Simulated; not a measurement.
**Ca2MgWO6 — coordination and O-17 quadrupole coupling**

Cell: an entry of the Crystallography Open Database (COD), its atoms then relaxed with PBE in this cell.

```yaml
crystal:
  lattice:
    - [5.41990, 0.00000, 0.00000]
    - [0.00000, 5.54790, 0.00000]
    - [-5.40751, 0.00000, 7.71469]
  atoms:
    - { symbol: Ca, position: [0.76400, 0.94962, 0.75230] }
    - { symbol: Ca, position: [0.23600, 0.44962, 0.74770] }
    - { symbol: Ca, position: [0.23600, 0.05038, 0.24770] }
    - { symbol: Ca, position: [0.76400, 0.55038, 0.25230] }
    - { symbol: Mg, position: [0.00000, 0.50000, 0.00000] }
    - { symbol: Mg, position: [0.00000, 0.00000, 0.50000] }
    - { symbol: W, position: [0.50000, 0.00000, 0.00000] }
    - { symbol: W, position: [0.50000, 0.50000, 0.50000] }
    - { symbol: O, position: [0.16821, 0.19583, 0.95500] }
    - { symbol: O, position: [0.83179, 0.69583, 0.54500] }
    - { symbol: O, position: [0.83179, 0.80417, 0.04500] }
    - { symbol: O, position: [0.16821, 0.30417, 0.45500] }
    - { symbol: O, position: [0.25747, 0.71489, 0.94942] }
    - { symbol: O, position: [0.74253, 0.21489, 0.55058] }
    - { symbol: O, position: [0.74253, 0.28511, 0.05058] }
    - { symbol: O, position: [0.25747, 0.78511, 0.44942] }
    - { symbol: O, position: [0.64928, 0.97170, 0.24074] }
    - { symbol: O, position: [0.35072, 0.47170, 0.25926] }
    - { symbol: O, position: [0.35072, 0.02830, 0.75926] }
    - { symbol: O, position: [0.64928, 0.52830, 0.74074] }
```

Atom numbers follow the list; atoms alike are taken as one site, whose name carries the number of the first.

Level of theory: DFT, PBE, plane waves and PAW, scalar-relativistic, 420 eV cutoff, Γ-centred 5×4×3 k-points, Fermi–Dirac smearing 0.02 eV.

Q(O-17) = -25.58 mb.

Q: Rank these O sites by |C_Q|, smallest first.
A. O9: 1 W at 1.93 Å, 1 Mg at 2.07 Å, 1 Ca at 2.35 Å; also 2 Ca at 2.60–2.69 Å
B. O17: 1 W at 1.93 Å, 1 Mg at 2.07 Å, 2 Ca at 2.32–2.41 Å; also 2 Ca at 3.17–3.26 Å
C. O13: 1 W at 1.93 Å, 1 Mg at 2.09 Å, 1 Ca at 2.35 Å; also 2 Ca at 2.57–2.74 Å

A: B (0.666 MHz, η = 0.72), A (0.800 MHz, η = 0.37), C (0.906 MHz, η = 0.46).

Without spin–orbit coupling the gradients at and beside W can be off by some per cent, at some sites by more.

Time and hardware: the run behind this (20 atoms in its input) needed 4.1 min of wall time on one thread of AMD EPYC 7R43 (Zen 3), with a peak memory of 0.89 GiB. The command was `dft run input.yaml --threads 1 --pin off --max-ram 3072MiB --backend cpu --events-out ev --progress --plain --runs-dir out`. The host was shared, so the time is rough. The program was a development build.
